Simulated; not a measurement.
**NaVS2 (R3m): one cell, many starting occupations (series 2)**

Aim: start the open shells of NaVS2 (R3m) from different occupation matrices at one fixed cell, and see in which states the SCF ends. Cell and atoms stay fixed.

Program: an electronic-structure code. Level of theory: DFT r²SCAN+U (U_eff = 3 eV on V d), plane waves, PAW. These are calculated values, not measurements.

4 further runs of the same task are left out: 4 that didn't finish.

## Step 1: The structure to begin with

It takes space group R3m (No. 160, trigonal). The conventional cell has a = 3.346 Å, b = 3.346 Å, c = 21.020 Å, α = 90.00°, β = 90.00°, γ = 120.00°. Around Na (site symmetry 3m) lie 6 S at 2.80 to 3.07 Å. V (site symmetry 3m) is surrounded by 6 S at 2.27 to 2.39 Å. Around S (site symmetry 3m) lie 3 V at 2.27 Å and 3 Na at 3.07 Å. Around S (site symmetry 3m) lie 3 V at 2.39 Å and 3 Na at 2.80 Å.

Structure file:

```
Na V S
1.0
     1.67300    0.96591    7.00667
    -1.67300    0.96591    7.00667
     0.00000   -1.93181    7.00667
Na V S
1 1 2
Direct
  0.83000 0.83000 0.83000
  0.00000 0.00000 0.00000
  0.61000 0.61000 0.61000
  0.40000 0.40000 0.40000
```

Magnetic order typed: ferromagnetic.

The runs: random orbitals: fully mixed, first filling; random orbitals: single harmonics, first filling; random orbitals: fully mixed, one electron more.

An earlier series on this cell reached its lowest free state from «natural orbitals of the symmetric run, filled by rank», perhaps among other starts.

## Step 2: Random orbitals: fully mixed, first filling

Input file input.yaml:

```yaml
crystal:
  lattice:
    - [1.67299999, 0.965907, 7.00667088]
    - [-1.67299999, 0.965907, 7.00667088]
    - [0.0, -1.93181399, 7.00667088]
  atoms:
    - { symbol: Na, position: [0.83, 0.83, 0.83] }
    - { symbol: V, position: [0.0, 0.0, 0.0], spin: 2.0 }
    - { symbol: S, position: [0.61, 0.61, 0.61] }
    - { symbol: S, position: [0.4, 0.4, 0.4] }
basis:
  ecutwfc: 500
  ecutrho_ratio: 4
kpoints:
  mp_grid: { grid: [7, 7, 7] }
hamiltonian:
  xc: r2scan
  hubbard:
    sites:
      - { site: 1, l: d, u_eff: 3.0, starting_ns: [{ spin: up, occupation_matrix: s1up }, { spin: down, occupation_matrix: s1down }] }
    occupation_matrices:
      s1up:
        matrix:
          - [0.51301, 0.25487, 0.20078, 0.27497, 0.21076]
          - [0.25487, 0.6712, 0.0572, 0.04817, -0.35218]
          - [0.20078, 0.0572, 0.10595, 0.12042, 0.12721]
          - [0.27497, 0.04817, 0.12042, 0.19037, 0.20098]
          - [0.21076, -0.35218, 0.12721, 0.20098, 0.51948]
      s1down:
        matrix:
          - [0.02, 0.0, 0.0, 0.0, 0.0]
          - [0.0, 0.02, 0.0, 0.0, 0.0]
          - [0.0, 0.0, 0.02, 0.0, 0.0]
          - [0.0, 0.0, 0.0, 0.02, 0.0]
          - [0.0, 0.0, 0.0, 0.0, 0.02]
    ns_hold: until_converged
scf:
  occupations: { method: gaussian, width: 0.05 }
  lower_state_search: "off"
  max_iter: 150
output:
  forces: true
  stress: true
  eigenvalues: true
  populations: true
  hubbard: { sites: [{ site: 1, l: d }] }
magnetization:
  spin_polarized: true
```

The typed matrices are held until the SCF converges, then released.

Started as:

```console
dft run input.yaml --threads 4 --pin off --max-ram 6144MiB --backend cpu --events-out ev --progress --plain --runs-dir out
```

The log of the run:

```text
Warning: crystal.symmetry: narrowed to the stabiliser of the occupation matrices — unitary ops 6 → 1; lowered by the specified shell (site 1, l: d); largest admitted image defect 2.2e-16, smallest excluded 4.3e-1 — at a splitting's scale: the group the occupation matrices' own texture admits
Warning: RAYON_NUM_THREADS=4 ignored (pool sized by the plan → 4); use --threads N
basis.fft_grid_basis auto: the FFT boxes are laid along the combinations [[1, 0, -1], [0, 1, -1], [0, 0, 1]] of the cell's own vectors, 3.346, 3.346 and 7.268 Å long. The dense box has 25×25×54 points. Along the cell's own vectors, as sized, it would have 54×54×54, 4.67 times as many. Of the 6 symmetry operations that the crystal satisfies within crystal.symmetry.tolerance (time reversal apart; of a slab, those that keep its plane) the dense box along the cell's own vectors carries 6, and the one as laid loses 4 of those. basis.fft_grid_basis: typed keeps the cell's own vectors: state it where this run's energies or levels are differenced outside the engine with another run's, or held beside a run that keeps those vectors.
Na: projections on atomic orbitals take those of the free atom [He] 2s2 2p6 3s1, of charge +0.00 (hamiltonian.pseudopotentials.projection_atoms); the dataset's partial waves leave at most 1.8e-8 of an orbital's norm unspanned inside its sphere
V: projections on atomic orbitals take those of the free atom [Ne] 3s2 3p6 3d3 4s2, of charge +0.00 (hamiltonian.pseudopotentials.projection_atoms); the dataset's partial waves leave at most 5.8e-7 of an orbital's norm unspanned inside its sphere
S: projections on atomic orbitals take those of the free atom [Ne] 3s2 3p4, of charge +0.00 (hamiltonian.pseudopotentials.projection_atoms); the dataset's partial waves leave at most 1.6e-7 of an orbital's norm unspanned inside its sphere
Engine: dft, aarch64-unknown-linux-gnu
Pseudopotentials: kind: paw
Pseudopotential: Na, paw, valence charge 9, recommended cutoff 500 eV (meta_gga), Na.paw
Pseudopotential: V, paw, valence charge 13, recommended cutoff 500 eV (meta_gga), V.paw
Pseudopotential: S, paw, valence charge 6, recommended cutoff 500 eV (meta_gga), S.paw
Functional definition: r2SCAN
  parameter k0 = 0.174
  parameter k1 = 0.065
  parameter a1 = 4.9479
  exchange = r2scan_x(k0 = k0, k1 = k1, a1 = a1)
  correlation = r2scan_c
Crystal: 4 atoms, lattice volume = 67.935 Å³
Basis set: ecut = 500 eV, 1705 PW (Γ), FFT grids on a1−a3, a2−a3, a3, exchange–correlation on 100×100×216 points (64 copies of the dense FFT grid, shifted against one another)
Bands: 22, of which v1, the nominal top of the filled ones, is band 17 counted from 1 (16 counted from 0)
Symmetry: 1 space group operations
k-points: 172 of 343 (time reversal used)
Non-local potential: Na, projectors of the file, l = 0: 3, l = 1: 2, l = 2: 1
Non-local potential: V, projectors of the file, l = 0: 3, l = 1: 2, l = 2: 3, l = 3: 1
Non-local potential: S, projectors of the file, l = 0: 2, l = 1: 2, l = 2: 2
PAW form: soft (Blöchl's): semilocal exchange-correlation on the pseudo side does not see the compensation charge
PAW frozen core: Na, regenerated for the run's functional (the file was generated under x = pbe(κ = 0.804, μ = 0.2195149727645171), c = pbe(β = 0.06672455060314922))
PAW frozen core: V, regenerated for the run's functional (the file was generated under x = pbe(κ = 0.804, μ = 0.2195149727645171), c = pbe(β = 0.06672455060314922))
PAW frozen core: S, regenerated for the run's functional (the file was generated under x = pbe(κ = 0.804, μ = 0.2195149727645171), c = pbe(β = 0.06672455060314922))
PAW one-centre angular grid: Na, 302 points (default); XC on 339 of its mesh's 2595 points in the sphere
PAW one-centre angular grid: V, 590 points (default); XC on 160 Gauss nodes
PAW one-centre angular grid: S, 302 points (default); XC on 160 Gauss nodes
Initial density: superposition of atomic densities (chi_scale 0.1, normalization cell, long waves kept (reshape's long-wave potential 0.35 eV rms))
Starting moments: Σ|m| = 2 μB on 1 of 4 sites
Initial wavefunctions: pseudopotential atomic-orbital guess
Functional: x = r2scan, c = r2scan; τ floored in thin density (d = 2e-4 eV/Å³)
SCF iter   1: F=—  HF=-6218.367159 eV  |F-HF|=—  |Δ(HF+E_count)|=         —  Δρ=4.58e-2 (↑4.58e-2 ↓2.92e-2)  dr2=3.22e0  dr2_τ=3.63e-2  dr2_m=2.67e-1  M=2.000 μB ∫|m|=2.135 μB  β_m=1.00  ethr=3.10e-3  ⟨swp⟩=5.5  Hψ=32579  notcnv=0
preconditioner: auto → Kerker (q_TF=auto, 2.431 Å⁻¹)  [metal: Δε(μ)=0.014 eV  Ē_g=9.060 eV  σ=0.050 eV  W_gap=0.16  n_scr=16 (ndim 8)  ℏωp=19.1 eV  f_vac=0.000  D(μ)=0.24/eV (n_scr^D=0)]
spin=Collinear: Kerker preconditioning applied to the charge; magnetization (m = ρ↑ − ρ↓) channel mixes plain (no charge-response kernel on spin).
SCF iter   2: F=—  HF=-6218.794624 eV  |F-HF|=—  |Δ(HF+E_count)|=   4.27e-1  Δρ=2.43e-2 (↑2.43e-2 ↓2.14e-2)  dr2=1.64e0  dr2_τ=9.91e-3  dr2_m=1.17e-2  M=2.000 μB ∫|m|=2.195 μB  β_m=1.00  ethr=3.10e-3  ⟨swp⟩=2.0  Hψ=17270  notcnv=0  defer=274  κ⁻¹=1.0e0(r=1)
preconditioner: auto → none  [insulator: Δε(μ)=0.500 eV  Ē_g=9.050 eV  σ=0.050 eV  W_gap=1.00  n_scr=16 (ndim 8)  ℏωp=19.1 eV  f_vac=0.000  D(μ)=0.00/eV (n_scr^D=0)  ε∞_Penn≈5.5]
SCF iter   3: F=—  HF=-6218.599065 eV  |F-HF|=—  |Δ(HF+E_count)|=   1.96e-1  Δρ=8.22e-3 (↑8.22e-3 ↓6.49e-3)  dr2=1.19e-1  dr2_τ=2.91e-3  dr2_m=3.10e-3  M=2.000 μB ∫|m|=2.236 μB  β_m=1.00  ethr=3.10e-3  ⟨swp⟩=2.7  Hψ=14576  notcnv=0  defer=274  κ⁻¹=3.7e-2(r=2)
SCF iter   4: F=—  HF=-6218.665745 eV  |F-HF|=—  |Δ(HF+E_count)|=   6.67e-2  Δρ=3.93e-3 (↑3.93e-3 ↓3.60e-3)  dr2=2.61e-2  dr2_τ=3.17e-4  dr2_m=1.86e-4  M=2.000 μB ∫|m|=2.227 μB  β_m=0.30  ethr=3.49e-4  ⟨swp⟩=2.9  Hψ=14879  notcnv=0  defer=264  κ⁻¹=1.5e-2(r=3)
SCF iter   5: F=—  HF=-6218.708801 eV  |F-HF|=—  |Δ(HF+E_count)|=   4.31e-2  Δρ=2.19e-3 (↑2.19e-3 ↓1.99e-3)  dr2=6.06e-3  dr2_τ=1.11e-4  dr2_m=1.58e-4  M=2.000 μB ∫|m|=2.222 μB  β_m=1.20  ethr=7.69e-5  ⟨swp⟩=2.9  Hψ=13950  notcnv=0  defer=263
Mixer restart at iter 5: flushing history
spin-set hold released at iteration 5 (site moments contracting): the magnetisation degrees of freedom join the quasi-Newton model from the next iteration; the mixer history was flushed
SCF iter   6: F=—  HF=-6218.730164 eV  |F-HF|=—  |Δ(HF+E_count)|=   2.14e-2  Δρ=1.39e-3 (↑1.39e-3 ↓1.36e-3)  dr2=2.84e-3  dr2_τ=5.19e-5  dr2_m=1.37e-5  M=2.000 μB ∫|m|=2.216 μB  β_m=1.20  ethr=1.78e-5  ⟨swp⟩=2.6  Hψ=12879  notcnv=0  defer=262  κ⁻¹=1.0e0(r=1)
SCF iter   7: F=—  HF=-6218.751921 eV  |F-HF|=—  |Δ(HF+E_count)|=   2.18e-2  Δρ=3.97e-4 (↑3.97e-4 ↓3.86e-4)  dr2=2.13e-4  dr2_τ=5.06e-6  dr2_m=4.58e-6  M=2.000 μB ∫|m|=2.202 μB  β_m=1.20  ethr=8.34e-6  ⟨swp⟩=2.0  Hψ=14637  notcnv=0  defer=261  κ⁻¹=4.4e-2(r=2)
SCF iter   8: F=—  HF=-6218.753567 eV  |F-HF|=—  |Δ(HF+E_count)|=   1.65e-3  Δρ=2.03e-4 (↑2.03e-4 ↓1.97e-4)  dr2=3.91e-5  dr2_τ=1.19e-6  dr2_m=7.98e-7  M=2.000 μB ∫|m|=2.197 μB  β_m=1.20  ethr=6.26e-7  ⟨swp⟩=2.0  Hψ=13592  notcnv=0  defer=260  κ⁻¹=1.2e-2(r=3)
SCF iter   9: F=—  HF=-6218.753722 eV  |F-HF|=—  |Δ(HF+E_count)|=   1.55e-4  Δρ=9.35e-5 (↑9.35e-5 ↓8.15e-5)  dr2=7.04e-6  dr2_τ=3.29e-7  dr2_m=2.86e-7  M=2.000 μB ∫|m|=2.195 μB  β_m=1.20  ethr=1.15e-7  ⟨swp⟩=2.0  Hψ=12713  notcnv=0  defer=260  κ⁻¹=4.4e-3(r=4)
[... 33 lines left out ...]
SCF iter  42: F=-6219.774006 eV  HF=-6219.773999 eV  |F-HF|=7.68e-6  |Δ(HF+E_count)|=   1.16e-4  Δρ=7.97e-5 (↑7.97e-5 ↓1.88e-5)  dr2=1.63e-6  dr2_τ=6.01e-8  dr2_m=8.59e-7  M=2.000 μB ∫|m|=2.238 μB  β_m=1.20  ethr=3.31e-11  ⟨swp⟩=5.3  Hψ=27111  notcnv=0  defer=215  κ⁻¹=7.9e-4(r=8)
SCF iter  43: F=-6219.774051 eV  HF=-6219.774045 eV  |F-HF|=5.65e-6  |Δ(HF+E_count)|=   4.63e-5  Δρ=6.68e-5 (↑6.68e-5 ↓1.31e-5)  dr2=9.14e-7  dr2_τ=4.22e-8  dr2_m=6.37e-7  M=2.000 μB ∫|m|=2.238 μB  β_m=1.20  ethr=3.31e-11  ⟨swp⟩=4.6  Hψ=22820  notcnv=0  defer=214  κ⁻¹=7.9e-4(r=8)
SCF iter  44: F=-6219.774054 eV  HF=-6219.774052 eV  |F-HF|=2.05e-6  |Δ(HF+E_count)|=   7.40e-6  Δρ=3.53e-5 (↑3.53e-5 ↓1.30e-5)  dr2=3.81e-7  dr2_τ=1.12e-8  dr2_m=1.30e-7  M=2.000 μB ∫|m|=2.239 μB  β_m=1.20  ethr=3.31e-11  ⟨swp⟩=3.6  Hψ=19635  notcnv=0  defer=214  κ⁻¹=3.8e-4(r=8)
SCF iter  45: F=-6219.774071 eV  HF=-6219.774065 eV  |F-HF|=5.52e-6  |Δ(HF+E_count)|=   1.30e-5  Δρ=6.85e-5 (↑6.85e-5 ↓1.11e-5)  dr2=1.02e-6  dr2_τ=4.59e-8  dr2_m=6.89e-7  M=2.000 μB ∫|m|=2.238 μB  β_m=1.20  ethr=3.31e-11  ⟨swp⟩=4.2  Hψ=21519  notcnv=0  defer=214  κ⁻¹=3.6e-4(r=8)
SCF iter  46: F=-6219.774069 eV  HF=-6219.774068 eV  |F-HF|=1.72e-6  |Δ(HF+E_count)|=   2.16e-6  Δρ=3.29e-5 (↑3.29e-5 ↓9.70e-6)  dr2=2.69e-7  dr2_τ=1.02e-8  dr2_m=1.35e-7  M=2.000 μB ∫|m|=2.239 μB  β_m=1.20  ethr=3.31e-11  ⟨swp⟩=3.9  Hψ=20495  notcnv=0  defer=214  κ⁻¹=4.2e-4(r=8)
SCF iter  47: F=-6219.774080 eV  HF=-6219.774075 eV  |F-HF|=5.08e-6  |Δ(HF+E_count)|=   7.44e-6  Δρ=7.29e-5 (↑7.29e-5 ↓5.20e-6)  dr2=1.22e-6  dr2_τ=5.44e-8  dr2_m=8.25e-7  M=2.000 μB ∫|m|=2.239 μB  β_m=1.20  ethr=3.31e-11  ⟨swp⟩=4.7  Hψ=22573  notcnv=0  defer=214  κ⁻¹=3.4e-4(r=8)
SCF iter  48: F=-6219.774080 eV  HF=-6219.774077 eV  |F-HF|=3.13e-6  |Δ(HF+E_count)|=   2.12e-6  Δρ=5.61e-5 (↑5.61e-5 ↓5.05e-6)  dr2=7.37e-7  dr2_τ=3.24e-8  dr2_m=4.83e-7  M=2.000 μB ∫|m|=2.239 μB  β_m=1.20  ethr=3.31e-11  ⟨swp⟩=3.0  Hψ=18607  notcnv=0  defer=214  κ⁻¹=2.7e-4(r=8)
SCF iter  49: F=-6219.774081 eV  HF=-6219.774077 eV  |F-HF|=3.55e-6  |Δ(HF+E_count)|=   1.10e-7  Δρ=6.23e-5 (↑6.23e-5 ↓4.26e-6)  dr2=8.80e-7  dr2_τ=4.02e-8  dr2_m=6.10e-7  M=2.000 μB ∫|m|=2.239 μB  β_m=1.20  ethr=3.31e-11  ⟨swp⟩=3.9  Hψ=20584  notcnv=0  defer=214  κ⁻¹=3.3e-4(r=8)
SCF iter  50: F=-6219.774081 eV  HF=-6219.774079 eV  |F-HF|=1.78e-6  |Δ(HF+E_count)|=   2.25e-6  Δρ=4.30e-5 (↑4.30e-5 ↓3.18e-6)  dr2=4.20e-7  dr2_τ=1.89e-8  dr2_m=2.88e-7  M=2.000 μB ∫|m|=2.239 μB  β_m=1.20  ethr=3.31e-11  ⟨swp⟩=3.1  Hψ=18645  notcnv=0  defer=214  κ⁻¹=2.9e-4(r=8)
SCF iter  51: F=-6219.774080 eV  HF=-6219.774080 eV  |F-HF|=7.58e-8  |Δ(HF+E_count)|=   7.62e-7  Δρ=5.15e-6 (↑5.15e-6 ↓2.92e-6)  dr2=1.09e-8  dr2_τ=2.78e-10  dr2_m=1.08e-9  M=2.000 μB ∫|m|=2.239 μB  ethr=3.31e-11  ⟨swp⟩=4.4  Hψ=36894  notcnv=0
WARN: hamiltonian.hubbard: on 1 of 2 specified blocks the occupation matrix of this SCF's result fails the test of the specified filling. At site 1 ↑ (sites count from 0 in the list of atoms of the cell that this SCF solves) the least filled combination of the orbitals specified full has occupation 0.700, and the fullest combination of the orbitals specified empty has occupation 0.644; the filling counts as kept where the first is at least 0.75 and exceeds the second by more than 0.25. The state of this SCF's result may not hold the specified filling, though these bounds can also misjudge a state that does. This warning does not say which state is lower in energy, or whether the specified filling is a self-consistent state at all; see hamiltonian.hubbard.sites[].starting_ns, Limitations, and scf.initial_density.shell_occupations in the input reference
SCF 1 converged in 51 iterations: F = -6219.774080 eV  dr2 = 1.09e-8
this state was not tested for a lower state beside it, because the mixer in use, unlike msr1, does not test its closes by its own steps (another_mixer; see scf.mixing.algorithm and scf.lower_state_search)
SCF converged after 51 iterations
Magnetization: 2.0000 μB (18.0000 up, 16.0000 down)
Absolute magnetization: 2.2388 μB (∫|ρ↑−ρ↓|, with the PAW one-centre terms)
Spin contamination: 0.0301 ħ² per cell (⟨S²⟩ above its minimum at these occupations)
Per-site moments (μB) at R_I (Å): [(0.007971650828760803, 1.1565210743099332), (1.6795717871077875, 0.9361755996102122), (-0.028958140362788543, 0.9361755996102122), (-0.03368217301016794, 0.9844537647932349)]
Free energy (F): -6219.774080 eV
Harris-Foulkes:  -6219.774080 eV  (|F-HF|=7.58e-8)
Internal energy: -6219.774080 eV  (E = F + TS)
E sigma→0 (E₀):  -6219.774080 eV
Fermi energy:    8.914693 eV
--- Per-component energies (eV) ---
  E_band       = -436.623986
  E_kinetic    = 680.859134
  E_local      = -3054.585336  (includes V_loc(G=0)·N_el)
  E_nonlocal   = 129.680946
  E_hartree    = 1243.720273
  E_xc         = -351.587005
  E_vxc        = -434.300770  (∫ρ·V_xc dr)
  E_hubbard    = 1.884459  (on-site DFT+U / exact-exchange correction)
  E_vhub       = -1.666372  (the Hubbard potential's part of the band-sum identity)
  E_paw        = -2610.308994  (= ΣΔE_a)
  E_vpaw       = -269.958942  (= ΣTr[D̂ρ^β])
  E_aug_tail   = 0.000188  (compensation charges beyond the density's cutoff)
  E_vtau       = 25.905874  (kinetic-family band-sum trace: ∫τ·v_τ [+ j·A + Jᵃ·Aᵃ] dr)
  E_ewald      = -2258.926165
  E_core_change = -0.511582  (= ΣΔE_core)
  E_smearing   = -0.000000  (= −TS)
  E_closure    = -0.000000  (closes the sum)
  Σ components = -6219.774080   (vs F -6219.774080, Δ=0.00e0)
--- Specified on-site occupations, and those of the state reported ---
  electrons in the specified blocks: 2.1000 specified, 3.6235 found
  site 1 (l=d) ↑: largest change of an orbital's occupation 0.7120; electrons 2.0000 specified, 2.8320 found; spectral distance 0.5110
  site 1 (l=d) ↓: largest change of an orbital's occupation 0.2642; electrons 0.1000 specified, 0.7914 found; spectral distance 0.3820
--- Forces (eV/Å), atoms counted from 1 ---
  atom   1  Na     0.00001443     0.00280471     0.19871883
  atom   2  V      0.00019122     0.04186179     2.08969346
  atom   3  S     -0.00061859    -0.13918720    -3.70907624
  atom   4  S      0.00040741     0.09454103     1.42068104
  max |Σ_I F_I| component: 2.03e-5 eV/Å
--- Stress (GPa, compression-positive) ---
       20.338821      -0.009849       0.003047
       -0.010494      22.685099       0.682697
        0.003015       0.682130       8.872796
  P = ⅓ Tr σ = 17.2989 GPa (172.989 kbar)
--- Band table (eV; the first three rows and the last of 344) ---
  k-point 0 ↑: bands = ["-58.9958", "-46.1977", "-31.8251", "-31.7916", "-31.7030", "-16.6059", "-16.6049", "-16.5764", "-6.4721", "-4.7208", "1.9299", "4.0072", "5.2516", "6.3557", "7.0063", "7.1907", "8.3972", "8.4411", "9.3492", "11.7671", "12.1056", "12.8035"]
  k-point 1 ↑: bands = ["-58.9939", "-46.1967", "-31.8383", "-31.7961", "-31.7052", "-16.6202", "-16.6094", "-16.5731", "-6.1989", "-4.6174", "2.2529", "4.2361", "4.5421", "6.4458", "6.5489", "6.8798", "7.5950", "8.4680", "9.6519", "11.8760", "11.9757", "12.3505"]
  k-point 2 ↑: bands = ["-58.9899", "-46.1946", "-31.8717", "-31.8062", "-31.7061", "-16.6543", "-16.6171", "-16.5658", "-5.4859", "-4.3818", "3.1186", "3.5947", "4.6348", "4.8241", "5.9351", "6.5771", "7.3251", "8.0247", "9.6814", "11.9063", "11.9816", "12.7597"]
  k-point 171 ↓: bands = ["-56.7230", "-46.1901", "-30.0021", "-29.5934", "-28.8848", "-16.6774", "-16.6188", "-16.5556", "-4.7117", "-4.2285", "2.7784", "3.6325", "5.2498", "5.7215", "5.8687", "6.6992", "10.5621", "12.0222", "12.5341", "12.9269", "13.3981", "13.9313"]
Occupation matrices written to <dir>
--- Löwdin populations: 4 sites ---
  site symbol       q [e]    m [muB]
     0     Na      8.3343     0.0219
     1      V     12.1113     2.0677
     2      S      6.6383    -0.0628
     3      S      6.7389    -0.0605
  spilling = 0.005211 (of n_electrons = 34.000000)
--- Occupation matrices: 1 shell (run DFT+U table (all-electron-ortho-atomic); ε = 2.00e-2, under-converged) ---
  V1 d_3D: site group C3v (3m)
  V1 d_3D up     Tr n = 2.8320  λ = 0.146 0.343 0.395 0.969 0.979  [x2-y2 0.75 (T2g 0.99) E(1.00) | yz 0.75 (Eg 0.98) E(0.99) | xz 0.80 (Eg 0.98) E(1.00) | 2× z2 0.50 (T2g 0.98) E(0.50)]
  V1 d_3D dn     Tr n = 0.7914  λ = 0.063 0.073 0.094 0.277 0.284  [2× z2 0.50 (T2g 1.00) E(0.50) | x2-y2 0.67 (T2g 1.00) E(1.00) | 2× yz 0.33 (Eg 1.00) E(1.00)]
  specified occupation → V1 d_3D up: matrix, ‖Δ‖_F = 0.9568, Tr Δ = -0.8320, displaced = 0.9366, d_λ = 0.5110; orbital distance = 1.0620
  specified occupation → V1 d_3D dn: matrix, ‖Δ‖_F = 0.3820, Tr Δ = -0.6914, displaced = 0.3457, d_λ = 0.3820; orbital distance = 0.0000
  Tr n, λ and their labels are of the run-group-symmetrised matrices; stabiliser: 1 of 12 elements of G0×{1,Θ} (closed), max defect 6.2e-16 at τ = 5.7e-3
```

Run time: 3.6 min. Hardware: 4 threads of Arm Neoverse V1, shared host; peak memory 0.99 GiB.

End state: a gap on the mesh of 0.87 eV, pressure 17.3 GPa, moments in spheres V 1.68 μB, largest force component 3.71 eV/Å, 1 symmetry operation imposed. The program reports that the typed filling wasn't kept.

How the shells are filled (orbitals counted by the eigenvalues of the occupation matrices):

```tsv
shell	channel	electrons	over 0.8	0.2 to 0.8	under 0.2
V 3d (atom 2)	up	2.83	2	2	1
V 3d (atom 2)	down	0.79	0	2	3
```

(Part 1 of 3 ends here.)
